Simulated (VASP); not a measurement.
Runs of VASP 6.6.1 on In2Au. It takes space group Fm-3m (No. 225, cubic). The conventional cell has a = 6.576 Å, b = 6.576 Å, c = 6.576 Å, α = 90.00°, β = 90.00°, γ = 90.00°. In (site symmetry -43m) has 4 Au at 2.85 Å as nearest neighbours. Au (site symmetry m-3m) has 8 In at 2.85 Å as nearest neighbours. The cell is a database's computed one.

| task | level | potentials or basis | cell | k mesh | cutoff (eV) | mesh quality | gap on the mesh (eV) | pressure (GPa) | relaxed volume (Å³/atom) |
| --- | --- | --- | --- | --- | --- | --- | --- | --- | --- |
| single point | PBEsol | VASP PAW PBE potentials, release 64 (In_d, Au) | as given | 12 × 12 × 12 | 520 | not flagged | none | (c) | - |
| relaxation of cell and atoms | PBE+D3(BJ) | VASP PAW PBE potentials, release 64 (In_d, Au) | relaxed | 12 × 12 × 12 | 600 | not flagged | none | 0.0 | 23.80 |
| relaxation of cell and atoms | LDA | VASP PAW LDA potentials, release 64 (In_d, Au) | relaxed | 12 × 12 × 12 | 600 | not flagged | none | 0.0 | (a) |
| relaxation of cell and atoms | PBEsol | VASP PAW PBE potentials, release 64 (In_d, Au) | relaxed | 4 × 4 × 4 | 600 | coarse | none | 0.0 | 23.31 |
| relaxation of cell and atoms | PBEsol | VASP PAW PBE potentials, release 64 (In, Au) | relaxed | 12 × 12 × 12 | 580 | not flagged | none | 0.0 | 23.32 |
| relaxation of cell and atoms | PBE | VASP PAW PBE potentials, release 64 (In_d, Au) | relaxed | 12 × 12 × 12 | 600 | not flagged | none | 0.0 | 25.01 |
| relaxation of cell and atoms | PBEsol | VASP PAW PBE potentials, release 64 (In_d, Au) | relaxed | 12 × 12 × 12 | 600 | not flagged | none | 0.0 | (b) |
| relaxation of cell and atoms | RPBE | VASP PAW PBE potentials, release 64 (In_d, Au) | relaxed | 12 × 12 × 12 | 600 | not flagged | none | 0.0 | 26.03 |

Alike in all rows: no spin polarisation; smearing gaussian 0.1 eV.

**Question.** Estimate the missing entries.

**Answer.** (a) 22.58; (b) 23.30; (c) -1.1.

Caveats: some runs use coarse meshes; the PAW data sets were made with another functional, which shifts forces and pressure a little (some runs); pairwise dispersion overbinds metals, which lowers pressure and volume (some runs).

A k mesh can miss the band edges, and the runs leave out spin-orbit coupling on Au, In.

A gap of «none» marks a metal or a gap under the smearing width.

The runs don't all hold the same shells in valence.

Wall time of the runs with 3 atoms in the input: PBEsol single point, 2 min; PBEsol cell relaxation (3 runs), 78 s to 13 min each; PBE+D3(BJ) cell relaxation, 8.9 min; PBE cell relaxation, 15 min; LDA cell relaxation, 18 min; RPBE cell relaxation, 20 min. They ran on one MPI rank of AMD EPYC 7R43 (Zen 3). Launch command: `mpirun -np 1 vasp_std > vasp.out`. This isn't a like-for-like benchmark. The hosts were shared, so the times are rough.
